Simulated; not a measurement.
A run of the program is set up as follows.

File input:

```
crystal:
  lattice:
    - [3.49446173, 0.0, 0.0]
    - [0.0, 3.49446173, 0.0]
    - [0.0, 0.0, 6.11629389]
  atoms:
    - { symbol: Pt, position: [0.0, 0.5, 0.0] }
    - { symbol: Pt, position: [0.5, 0.0, 0.5] }
    - { symbol: S, position: [0.0, 0.0, 0.25] }
    - { symbol: S, position: [0.0, 0.0, 0.75] }
hamiltonian:
  xc: r2scan0
  pseudopotentials: { kind: paw }
kpoints:
  mp_grid: { grid: [4, 4, 3] }
  band_path:
    path:
      - [[0.0, 0.0, 0.0], [0.0, 0.5, 0.0], [0.5, 0.5, 0.0], [0.0, 0.0, 0.0], [0.0, 0.0, 0.5], [0.0, 0.5, 0.5], [0.5, 0.5, 0.5], [0.0, 0.0, 0.5]]
      - [[0.0, 0.5, 0.0], [0.0, 0.5, 0.5]]
      - [[0.5, 0.5, 0.0], [0.5, 0.5, 0.5]]
    npoints: 4
scf:
  occupations: { method: fermi_dirac, width: 0.05 }
  n_extra_bands: 10
output:
  forces: true
  stress: true
  eigenvalues: true
  fatbands: false
```

Task: Estimate the band gap along the path.

Result: 2.55 eV, indirect (least direct gap 2.75 eV).

Task: What does it give for the band gap on the k mesh?

Result: 2.75 eV, direct.

Stress tensor (GPa, compression positive):
```
-1.27  0.00  0.00
 0.00 -1.27  0.00
 0.00  0.00 -3.47
```

Caveat: the k mesh is coarse (spacing up to 0.45 Å⁻¹), so the values aren't converged, least of all with exact exchange; the k mesh misses the band edges, so the gap on the mesh is wider than the one along the path; spin-orbit coupling is left out, which moves the levels of the heavy elements; the PAW data sets come from PBE, with cores solved anew for the run's functional, which leaves a small shift of forces and pressure; the thresholds are loose for stress.

The r2SCAN0 band structure behind this (4 atoms in its input) took 36 s on one NVIDIA H100 GPU, with 2 threads of AMD EPYC 7R13 (Zen 3). The host was shared with other jobs. The program was a development build.
